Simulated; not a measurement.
Computed properties of Sr3Ti2O7 (I4/mmm)

All numbers come from a plane-wave code. Calculated for a static, non-magnetic cell.

The cell is Sr3Ti2O7 (I4/mmm) from a database structure; cell and atoms were relaxed with r2SCAN. Space group I4/mmm (No. 139), tetragonal; a = 3.902 Å, c = 20.343 Å in the conventional setting, 12.91 Å³ an atom. Around Sr lie 9 O at 2.48–2.77 Å; around Sr lie 12 O at 2.76 Å; around Ti lie 6 O at 1.95–1.98 Å; around O lie 2 Ti at 1.95 Å and 4 Sr at 2.65–2.76 Å; around O lie 1 Ti at 1.95 Å and 5 Sr at 2.48–2.77 Å; around O lie 2 Ti at 1.98 Å and 4 Sr at 2.76 Å.

```
Sr Ti O
1.0
    -1.95105    1.95105   10.17172
     1.95105   -1.95105   10.17172
     1.95105    1.95105  -10.17172
Sr Ti O
3 2 7
Direct
  0.31568 0.31568 0.00000
  0.50000 0.50000 0.00000
  0.68432 0.68432 0.00000
  0.09756 0.09756 0.00000
  0.90244 0.90244 0.00000
  0.40387 0.90387 0.50000
  0.80645 0.80645 0.00000
  0.00000 0.00000 0.00000
  0.09613 0.59613 0.50000
  0.59613 0.09613 0.50000
  0.90387 0.40387 0.50000
  0.19355 0.19355 0.00000
```

Relaxed lattice by functional, symmetry kept:

| functional | k mesh | a (Å) | c (Å) | volume (Å³/atom) |
| --- | --- | --- | --- | --- |
| PBE | 8×8×8 | 3.933 | 20.466 | 13.19 |
| r2SCAN | 8×8×8 | 3.902 | 20.343 | 12.91 |
| PBEsol | 8×8×8 | 3.886 | 20.212 | 12.72 |

Band edges at fixed r2SCAN geometry:

| level | k mesh | gap (eV) | kind | edges | least direct gap (eV) |
| --- | --- | --- | --- | --- | --- |
| PBE | 10×10×10 | 1.97 | indirect | X → Γ | 2.23 |
| PBE+SOC | 10×10×10 | 1.97 | indirect | X → Γ | 2.22 |
| r2SCAN | 10×10×10 | 2.35 | indirect | X → Γ | 2.62 |
| HSE06 | 6×6×6 | 3.44 | indirect | X → Γ | 3.73 |
| PBE0 | 6×6×6 | 4.18 | indirect | X → Γ | 4.46 |

PBE: smearing of 0.02 eV; the others have fixed occupations.
Wave cutoffs: 420 eV, 500 eV (r2SCAN).

The HSE06 gap is indirect, 3.44 eV (X to Γ), below the direct gap of 3.73 eV at Γ. Spin-orbit coupling changes the PBE gap by 0.000 eV, to 1.97 eV.

r2SCAN covers 26 % of the step from PBE to HSE06. Spin-orbit coupling moves the least or the direct gap by up to 0.02 eV, so it can be left out where a tenth of an eV counts. Among these functionals the gap stays indirect.

r2SCAN (ground state on 8×8×8): The clamped-ion dielectric constant comes out as 4.98 along x and y, 4.77 along z. Born charges, averaged over directions: Sr +2.43 to +2.53, Ti +6.54, O -3.05 to -2.71 e. The program notes that the ground state's band table doesn't vouch for all the bands that the response reads.

On the PBEsol cell (a = 3.886 Å, c = 20.212 Å), with PBEsol: All optical modes at Γ are real, from 82 to 683 cm⁻¹ without the longitudinal term; this says nothing of other wave vectors. With the long-range field the highest mode reaches 737 cm⁻¹. ε∞: 5.53 along x and y, 5.26 along z. With the ions relaxed, ε⁰ is 182 along x and y, 29 along z. Born charges, averaged over directions: Sr +2.46 to +2.55, Ti +6.66, O -3.10 to -2.75 e. The program notes that the ground state's band table doesn't vouch for all the bands that the response reads.

Only the levels marked +SOC include spin-orbit coupling.

Time and hardware: 10 timed runs behind this needed 8.6 s to 6.9 min of wall time each (median 39 s), on one NVIDIA H100 GPU, with 2 threads of AMD EPYC 7R13 (Zen 3). For example: PBE band structure (12 atoms), 8.6 s; r2SCAN single point (12 atoms), 15 s; r2SCAN relaxation (12 atoms), 26 s; PBEsol relaxation (12 atoms), 53 s; PBE0 single point (12 atoms), 3.7 min; PBEsol phonon run, 4.8 min. This isn't a like-for-like benchmark. The hosts were shared with other jobs. The program was a development build.
